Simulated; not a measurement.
## SnSe: the effect of functional

Slab: SnSe, a slab with vacuum.

```
Sn Se
1.0
     4.28533    0.00000    0.00000
     0.00000    4.28533    0.00000
     0.00000    0.00000   10.99069
Sn Se
2 2
Direct
  0.00000 0.50000 0.62777
  0.50000 0.00000 0.37223
  0.00000 0.50000 0.38396
  0.50000 0.00000 0.61604
```

Alike in all runs:

| Item | Value |
| --- | --- |
| Program | unnamed code |
| Task | band structure |
| Potentials or basis | all-electron LAPW, scalar-relativistic |
| Cutoff | 239 eV (chosen from the basis error) |
| Basis error allowed | 0.002 eV/atom |
| k mesh | 6 × 6 × 3 |
| Occupations | fermi-dirac, width 0.05 eV |
| Spin | no spin polarisation |

One run gave: largest force 0.11 eV/Å. Which functional did it use?
A. LDA
B. r2SCAN
C. PBEsol

C.

```tsv
functional	largest force (eV/Å)
LDA	0.24
PBEsol	0.11
r2SCAN	0.02
```

Wall-clock times with 4 atoms in the input: LDA band structure, 54 s; PBEsol band structure, 56 s; r2SCAN band structure, 61 s. They ran on 2 threads of Arm Neoverse V2. Each time covers all that its run computed. The hosts were shared with other jobs. The program was a development build.
